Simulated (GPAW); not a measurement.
The system is FePbO3.

```
Pb Fe O
1.0
     3.94754    0.00000    0.00000
     0.00000    3.94754    0.00000
     0.00000    0.00000    3.94754
Pb Fe O
1 1 3
Direct
  0.00000 0.00000 0.00000
  0.50000 0.50000 0.50000
  0.00000 0.50000 0.50000
  0.50000 0.00000 0.50000
  0.50000 0.50000 0.00000
```

Measurements of this composition are mostly on another form, of space group No. 63.

Base run:

| Item | Value |
| --- | --- |
| Program | GPAW 26.7.0 |
| Functional | PBEsol |
| Potentials or basis | PAW data sets generated in the run's folder for this functional |
| Cutoff | 800 eV |
| Basis | pw |
| k mesh | 6 × 6 × 6 |
| Occupations | fermi-dirac, width 0.05 eV |
| Spin | collinear spin, ferromagnetic start |
| Starting moments | [0.0, 3.0, 0.0, 0.0, 0.0] μB |

Its results: pressure -11.8 GPa; net moment 3.84 μB per cell; site moments Pb +0.03; Fe +3.07; O +0.14 μB.

After a change of settings the same cell gave: pressure -10.2 GPa; net moment 4.04 μB per cell; site moments Pb +0.02; Fe +3.35; O +0.12 μB. Which change was it?
A. band points from 100 to 60
B. hubbard terms from none to Fe d U = 1 eV
C. k mesh from 6 × 6 × 6 to 7 × 7 × 7
D. hubbard terms from none to Fe d U = 6 eV

B.

Caveats: a cell with one magnetic atom can't hold antiferromagnetic order, which such compounds often take.

Not every run made on this cell is shown here.

Wall-clock times with 5 atoms in the input: PBEsol single point, 76 s; PBEsol band structure (2 runs), 3.2 to 7.9 min each; PBEsol+U band structure (5 runs), 7.5 to 7.8 min each. They ran on one thread of Arm Neoverse V1 or Intel Xeon 6975P-C (Granite Rapids). The times give a sense of scale, and aren't a controlled comparison. The hosts were shared with other jobs, which can slow a run.
